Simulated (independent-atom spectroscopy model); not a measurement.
# Microprobe k-ratios of Ba₂ZrO₄

Material: Ba₂ZrO₄, density 5.945 g/cm³ (from a cell in the Crystallography Open Database). k-ratios are calculated against notional pure-element standards by Monte Carlo with 8000 tracks; absorption is included, secondary fluorescence is not, and H to Be give no line. Absorption of lines under 1 keV comes from tables that are poor there, so their k-ratios are uncertain by tens of per cent; lines near an edge of the matrix are ill-defined too.

Input settings:

```yaml
task: "epma"
elements: ["Ba", "Zr", "O"]
counts: [2, 1, 4]
density: 5.945   # g/cm^3
beam_energy: 15.0   # keV
take_off_angle: 40   # deg
```

Beam 15 keV at normal incidence, take-off angle 40°.

| line | mass share (%) | k-ratio | k / mass fraction | escaping fraction | mean depth (nm) |
| --- | --- | --- | --- | --- | --- |
| Ba Lα | 63.9 | 0.572 | 0.90 | 0.92 | 250 |
| Zr Lα | 21.2 | 0.172 | 0.81 | 0.67 | 290 |
| O Kα | 14.9 | 0.0845 | 0.57 | 0.29 | 320 |

Run: 0.85 s of CPU time on 1 thread of Intel(R) Xeon(R) Processor @ 2.60GHz (shared host), peak memory 0.87 GiB. The time includes the standards where they had not yet been cached.
